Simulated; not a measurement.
A run of the program is set up as follows.

File input.yaml:

```yaml
crystal:
  lattice:
    - [3.947544, 0.0, 0.0]
    - [0.0, 3.947544, 0.0]
    - [0.0, 0.0, 3.947544]
  atoms:
    - { symbol: Pb, position: [0.0, 0.0, 0.0] }
    - { symbol: Fe, position: [0.5, 0.5, 0.5], spin: 3.0 }
    - { symbol: O, position: [0.0, 0.5, 0.5] }
    - { symbol: O, position: [0.5, 0.0, 0.5] }
    - { symbol: O, position: [0.5, 0.5, 0.0] }
hamiltonian:
  xc: r2scan
  pseudopotentials: { kind: paw }
magnetization:
  spin_polarized: true
kpoints:
  mp_grid: { grid: [5, 5, 5] }
scf:
  occupations: { method: fermi_dirac, width: 0.05 }
output:
  forces: true
  stress: true
  eigenvalues: true
  write_density: true
  write_potential: true
  elf: true
  volumetric_format: npy
relax:
  f_tol: 0.01
  max_steps: 40
  cell: { stress_tol: 0.05 }
```

Potentials or basis: built-in PAW.

Launch:

```bash
$ dft run input.yaml --threads 2 --pin off --max-ram 5632MiB --backend cpu --events-out ev --progress --plain --runs-dir out
```

**Question.** What does it give for the relaxed cell?

**Answer.** a = 3.864 Å, b = 3.864 Å, c = 3.864 Å, α = 90.00°, β = 90.00°, γ = 90.00°.

**Question.** Estimate the absolute moment.

**Answer.** 4.09 μB per cell.

**Question.** Predict the site moments.

**Answer.** Pb +0.02; Fe +3.21; O +0.15 μB.

Final structure:
```cif
data_structure
_symmetry_space_group_name_H-M 'P 1'
_symmetry_Int_Tables_number 1
_cell_length_a 3.8642
_cell_length_b 3.8642
_cell_length_c 3.8642
_cell_angle_alpha 90.000
_cell_angle_beta 90.000
_cell_angle_gamma 90.000
_cell_volume 57.70
loop_
_atom_site_label
_atom_site_type_symbol
_atom_site_fract_x
_atom_site_fract_y
_atom_site_fract_z
_atom_site_occupancy
Pb1 Pb 0.00000 0.00000 0.00000 1
Fe1 Fe 0.50000 0.50000 0.50000 1
O1 O 0.00000 0.50000 0.50000 1
O2 O 0.50000 0.00000 0.50000 1
O3 O 0.50000 0.50000 0.00000 1
```

Caveat: the magnetic or orbital state may not be the lowest; a cell with one magnetic atom can't hold antiferromagnetic order, which such compounds often take; semilocal functionals often make such compounds metallic where correlation or magnetic order opens a gap, which also shifts bond lengths. Spin-orbit coupling is left out, which matters for the levels of Pb.

Time and hardware: a run of the r2SCAN cell relaxation behind this (5 atoms in its input) needed 29 s of wall time on 2 threads of Arm Neoverse V1, with a peak memory of 0.49 GiB. The host was shared, so the time is rough. The program was a development build.
